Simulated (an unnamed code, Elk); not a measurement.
**Core levels of Ti**

```
CELL_PARAMETERS angstrom
-1.62582 1.62582 1.62582
1.62582 -1.62582 1.62582
1.62582 1.62582 -1.62582
ATOMIC_POSITIONS crystal
Ti 0.00000 0.00000 0.00000
```

The cell is the one relaxed in the Materials Project (mp-73), not relaxed further here; entries there can be hypothetical.

Level of theory: DFT, PBE, all-electron APW+lo, Dirac cores, scalar-relativistic bands (Elk 11.2.3 with local patches).

Numerical set-up: a Γ-centred 12×12×12 k mesh, Fermi–Dirac smearing of 0.0544 eV, R·Kmax = 8 on the mean sphere radius, lmax = 10, no spin polarisation; the unnamed code's LAPW agrees with Elk's plain run of this crystal in finding no gap (where the two part, Elk's levels and gaps are left out).

Levels are Kohn–Sham eigenvalues in eV below the Fermi level. Cores are solved by the Dirac equation on point nuclei, without Breit or QED terms; the bands are scalar-relativistic. These are initial-state values: measured binding energies are usually larger (except deep s levels of the heaviest atoms), while splittings and shifts carry over better.

Ti (sphere radius 2.40 bohr, 20.38 e inside): 1s 4861.9, 2s 530.67, 2p1/2 441.83, 2p3/2 436.06

Question: What are the spin–orbit splittings of the core shells of Ti?

Answer: 2p 5.8 eV.

Shifts from these values (positive: deeper below the Fermi level) under changes of the run:

| change | Ti 1s (eV) | Ti 2p3/2 (eV) |
| --- | --- | --- |
| volume scaled by 1.03 | +0.10 | +0.10 |
| functional revPBE | +0.61 | ? |
| volume scaled by 0.97 | -0.11 | -0.11 |
| functional LDA | ? | -0.51 |
| volume scaled by 1.06 | +0.19 | +0.20 |

Question: Fill in "Ti 2p3/2 (eV)" for the row "functional revPBE".

Answer: +0.01.

Question: What belongs in the row "functional LDA", column "Ti 1s (eV)"?

Answer: -13.01.

Wall-clock times: unnamed code, 4.9 s, on one thread. Some hosts were shared with other jobs. The unnamed code was a development build.
